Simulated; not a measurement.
**KScO2: how the energy converges with the cutoff**

KScO2, P1, a = 6.360 Å, b = 6.370 Å, c = 6.381 Å, α, β, γ = 29.5°, 29.3°, 29.2°. The program: PBEsol, PAW, cutoff varied, Γ-centred 8×8×8 mesh on 4 atoms, Gaussian smearing 0.02 eV; no spin polarisation. Single points at one geometry with displaced atoms, the cutoff alone changed; ΔE is the energy at zero smearing over the run at 600 eV. The runs up to 350 eV lie under the cutoff recommended for these PAW datasets.

```
cutoff (eV)  ΔE (meV/atom)
        200        3927.48
        250        1043.25
        300              ?
        350          48.56
        420           3.12
```

Task: Assume ΔE falls exponentially with the cutoff, fit y = ln ΔE against x, the cutoff in eV, to the other rows, and predict the missing value.

Result: y = 8.276, 6.950, 3.883, 1.138. Means x = 305.0, y = 5.0617; Σ(Δx)² = 29300, ΣΔxΔy = -945.6; the slope is their ratio. y = 14.91 − 0.03227 x, a factor of ten per 71 eV. At 300 eV this gives ΔE = 186.61 meV/atom. The run gave 245.46, a ratio of 0.76. Between neighbouring rows the decay runs from a factor of ten per 59 eV to one per 87 eV, so one exponential is only a rough guide.

Time and hardware: 6 of the runs behind this (PBEsol single point; inputs of 4 atoms) took 6.1 to 19 s of wall time each (median 9.2 s), on 2 threads (processor not recorded). The program was a development build.
